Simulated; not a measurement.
Two runs on LuBi

Structure from Materials Project entry mp-568059 (possibly hypothetical), not relaxed further. The listed cell was then made from it by scaling, straining or moving an atom.

First run: DFT, LDA, all-electron PAW with datasets made for the crystal, scalar-relativistic.

Command: `dft run input.yaml --threads 1 --pin off --max-ram 2048MiB --backend cpu --events-out ev --progress --plain --runs-dir out` The run took 8.7 s on 1 thread of Arm Neoverse V2 (shared host), peak memory 0.54 GiB.

```yaml
crystal:
  lattice:
    - [0.0, 3.142787026, 3.142787026]
    - [3.142787026, 0.0, 3.142787026]
    - [3.142787026, 3.142787026, 0.0]
  atoms:
    - { symbol: Lu, position: [0.5, 0.5, 0.5] }
    - { symbol: Bi, position: [0.0, 0.0, 0.0] }
kpoints:
  mp_grid: { grid: [9, 9, 9] }
scf:
  occupations: { method: fermi_dirac, width: 0.05 }
hamiltonian:
  xc: lda
  pseudopotentials: { kind: all_electron, datasets: crystal }
output:
  forces: true
  stress: true
  eigenvalues: true
  efg: { contact_densities: true }
```

Result: converged; pressure -5.73 GPa; no gap on the k mesh; 8 SCF iterations.

Spin–orbit coupling is left out, though it moves levels of the heavy atoms by tenths of an eV or more.

The input is then changed:

```diff
@@ -5,8 +5,8 @@
     - [3.142787026, 3.142787026, 0.0]
   atoms:
-    - { symbol: Lu, position: [0.5, 0.5, 0.5] }
-    - { symbol: Bi, position: [0.0, 0.0, 0.0] }
+    - { symbol: Lu, position: [0.5, 0.5, 0.5], spin: 0.5 }
+    - { symbol: Bi, position: [0.0, 0.0, 0.0], spin: -4.0 }
 kpoints:
-  mp_grid: { grid: [9, 9, 9] }
+  mp_grid: { grid: [7, 7, 7] }
 scf:
   occupations: { method: fermi_dirac, width: 0.05 }
@@ -19,3 +19,5 @@
   eigenvalues: true
   efg: { contact_densities: true }
+magnetization:
+  spin_polarized: true
```

Question: What does the second run give?

Answer: It converged; pressure -5.69 GPa; moment 0.00 μB; 8 SCF iterations.

The results part of its log:

```
WARN: the starting moments were not kept: the SCF closed with an absolute magnetisation of 8.6e-11 μB, where they sum to 4.5 μB in size (2 sites). That is at most 0.1 of that sum. Measured as dr2_m measures the in/out step, that magnetisation stands 6.0e-22 eV from none, at or under the dr2_threshold of 6.2e-8 eV: it is no larger than a step whose dr2_m would equal this threshold. The system may hold no moment; this SCF shows only that its start led to no more than that. This SCF took its magnetisation from a saved state (the deck's checkpoint.read, a session's seed or a resume), or from the single point or search that the run made first, and not from the starting moments. Where the run's atoms have moved since that state, how it is taken is a key of its own (checkpoint.density_extrapolation: follow_atoms, where typed, takes the whole of its magnetisation to them with its atoms, but for some exceptions; the density_extrapolation keyword of a session's seed is the same key). To be rid of a resumed run's state, run its deck in a fresh run directory. To be rid of the state of a single point that the run made first, give starting moments in the input or, where a deck that gives them still makes one, type scf.lower_state_search: off. To try another start, run it without that state. A second SCF, from the converged charge density, with the starting moments and any scf.initial_density.shell_occupations laid on it anew, would have followed, and was not run: the deck does not ask for one (magnetization.retry_lost_moments is false, the default). To let it run, set magnetization.retry_lost_moments: true and run the deck again, where that key's refused combinations let it; where memory then withholds it, that run's warning says so.
SCF 1 converged in 8 iterations: F = -981400.763640 eV  dr2 = 3.53e-9
  Residual-converged pass: ⟨swp⟩=2.5  Hψ=1488  notcnv=0  max |occ|·‖R‖ = 5.2e-6 eV (tolerance 5.3e-6 eV)  dr2=3.93e-9  dr2_m=2.96e-20  dr2_onsite=6.50e-9  max |Δocc| = 2.0e-11
  greatest PAW one-centre occupation: 0.998 electrons in one spin orbital (limit 2), on the Lu atom at site 0 (counted from 0), in its partial waves of l = 0
SCF converged after 8 iterations
Magnetization: -0.0000 μB (20.0000 up, 20.0000 down)
Absolute magnetization: 0.0000 μB (∫|ρ↑−ρ↓|)
Spin contamination: 0.0298 ħ² per cell (⟨S²⟩ above its minimum at these occupations)
Per-site moments (μB) at R_I (Å): [(1.8179517574241177e-11, 1.2963996482250002), (-3.4143126498697736e-11, 1.2963996482250002)]
Free energy (F): -981400.763640 eV
Harris-Foulkes:  -981400.763640 eV  (|F-HF|=4.42e-9)
Internal energy: -981400.760606 eV  (E = F + TS)
E sigma→0 (E₀):  -981400.762123 eV
Entropy (-TS):   -0.003034 eV (-1.517 meV/atom)
Past the cutoff: the bands carry plane waves up to 1.75 times it, of which those up to 1.5 times it add -0.000665 eV an atom, each by itself; the spheres take 0.000286 eV an atom off the energy for waves past 1.75 times it
By the cutoff:   a pressure is off by up to 0.006 GPa (1.2 times the spheres' own share and the shells' term, over an atom's volume, and 0.004 GPa: a bound that held against runs at twice the plane waves)
Past the cutoffs: a stress includes 0.0024 GPa for waves and charges beyond them, in addition to the slope of what the spheres take
In the spheres:  the bands' charges fall short by 6.9e-7 e at most (sound up to 1e-3)
Fermi energy:    14.409726 eV
--- Per-component energies (eV) ---
  The terms above E_closure are by the made datasets' own strengths, without shells solved beside the bands.
--- Forces (eV/Å), atoms counted from 1 ---
  atom   1  Lu     0.00000000    -0.00000000    -0.00000000
  atom   2  Bi    -0.00000000     0.00000000    -0.00000000
  max |Σ_I F_I| component: 8.39e-29 eV/Å
--- Stress (GPa, compression-positive) ---
       -5.686651       0.000000      -0.000000
        0.000000      -5.686651      -0.000000
        0.000000       0.000000      -5.686651
  P = ⅓ Tr σ = -5.6867 GPa (-56.867 kbar)
--- PAW observables at the nuclei: V_zz in 10²¹ V/m², potentials from the cell's mean, atoms counted from 1 ---
  atom   1  Lu V_zz =    -0.000000   η = 0.0000   by run symmetry: forbidden
            electrostatic potential = -13862.490828 V   contact ρ = 6935334.848408 e/Å³   contact ρ_s (e/Å³): all electrons -0.000000, valence -0.000000
  atom   2  Bi V_zz =    +0.000000   η = 0.0000   by run symmetry: forbidden
            electrostatic potential = -17825.803566 V   contact ρ = 17823953.283528 e/Å³   contact ρ_s (e/Å³): all electrons -0.000010, valence -0.000000
--- Band table (eV; the first three rows and the last of 40) ---
  k-point 0 ↑: bands = ["-42.5260", "-13.1692", "-13.1692", "-13.1692", "-7.5300", "-7.5300", "-7.4756", "-7.4756", "-7.4756", "2.9594", "8.6613", "8.6613", "8.6613", "8.6620", "8.6862", "8.6862", "8.6862", "15.2851", "15.2851", "15.2851", "15.5931", "15.5931", "15.5931", "16.0587"]
  k-point 1 ↑: bands = ["-42.5259", "-13.1771", "-13.1720", "-13.1720", "-7.5246", "-7.5246", "-7.4743", "-7.4736", "-7.4736", "3.1346", "8.6611", "8.6638", "8.6657", "8.6657", "8.6841", "8.6841", "8.6864", "13.1555", "14.2582", "14.2582", "15.7170", "15.8951", "15.8951", "17.5488"]
  k-point 2 ↑: bands = ["-42.5256", "-13.1946", "-13.1781", "-13.1781", "-7.5127", "-7.5127", "-7.4713", "-7.4689", "-7.4689", "3.5848", "8.6651", "8.6687", "8.6758", "8.6758", "8.6800", "8.6800", "8.6867", "11.1630", "13.2986", "13.2986", "15.9356", "16.4333", "16.4333", "19.2620"]
  k-point 19 ↓: bands = ["-42.5252", "-13.1948", "-13.1936", "-13.1872", "-7.5271", "-7.5070", "-7.4709", "-7.4657", "-7.4576", "4.1230", "8.6681", "8.6741", "8.6741", "8.6744", "8.6806", "8.6823", "8.6931", "11.3012", "11.7149", "12.5136", "15.9403", "17.0137", "17.0634", "17.8275"]
```
